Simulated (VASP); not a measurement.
The system is Ti3Pt.

```
Ti Pt
1.0
     5.03000    0.00000    0.00000
     0.00000    5.03000    0.00000
     0.00000    0.00000    5.03000
Ti Pt
6 2
Direct
  0.25000 0.00000 0.50000
  0.50000 0.75000 0.00000
  0.75000 0.00000 0.50000
  0.50000 0.25000 0.00000
  0.00000 0.50000 0.75000
  0.00000 0.50000 0.25000
  0.00000 0.00000 0.00000
  0.50000 0.50000 0.50000
```

| Property | Result |
| --- | --- |
| Program | VASP 6.6.1 |
| Task | relaxation of cell and atoms |
| Functional | PBE |
| Dispersion | D3(BJ) |
| Potentials or basis | VASP PAW PBE potentials, release 64 (Ti_sv, Pt) |
| Cutoff | 600 eV |
| k mesh | 8 × 8 × 8 |
| Occupations | methfessel-paxton, width 0.1 eV |
| Spin | no spin polarisation |

At the start: pressure -6.0 GPa; volume 15.91 Å³/atom.

Question: Where does the relaxation end?

Answer: Over 3 steps the energy falls by 11.3 meV/atom and the volume is 15.33 Å³/atom (-3.6 %); space group Pm-3n (No. 223, to 0.05 Å).

The path:
| step | energy change (eV) | largest force (eV/Å) | pressure (GPa) | volume (Å³) |
| --- | --- | --- | --- | --- |
| 1 | 0.0000 | 0.0000 | -6.00 | 127.26 |
| 2 | 0.0821 | 0.0000 | 9.66 | 116.60 |
| 3 | -0.0905 | 0.0000 | -0.02 | 122.64 |

Final structure:
```
Ti Pt
1.0
     4.96833    0.00000    0.00000
     0.00000    4.96833    0.00000
     0.00000    0.00000    4.96833
Ti Pt
6 2
Direct
  0.25000 0.00000 0.50000
  0.50000 0.75000 0.00000
  0.75000 0.00000 0.50000
  0.50000 0.25000 0.00000
  0.00000 0.50000 0.75000
  0.00000 0.50000 0.25000
  0.00000 0.00000 0.00000
  0.50000 0.50000 0.50000
```

Caveat: pairwise dispersion overbinds metals, which lowers pressure and volume.

The PBE+D3(BJ) cell relaxation behind this (8 atoms in its input) took 13 min of wall time on 2 MPI ranks of Intel Xeon Platinum 8175M (Skylake/Cascade Lake). Command: `mpirun -np 2 vasp_std > vasp.out`. The host was shared, so the time is rough.
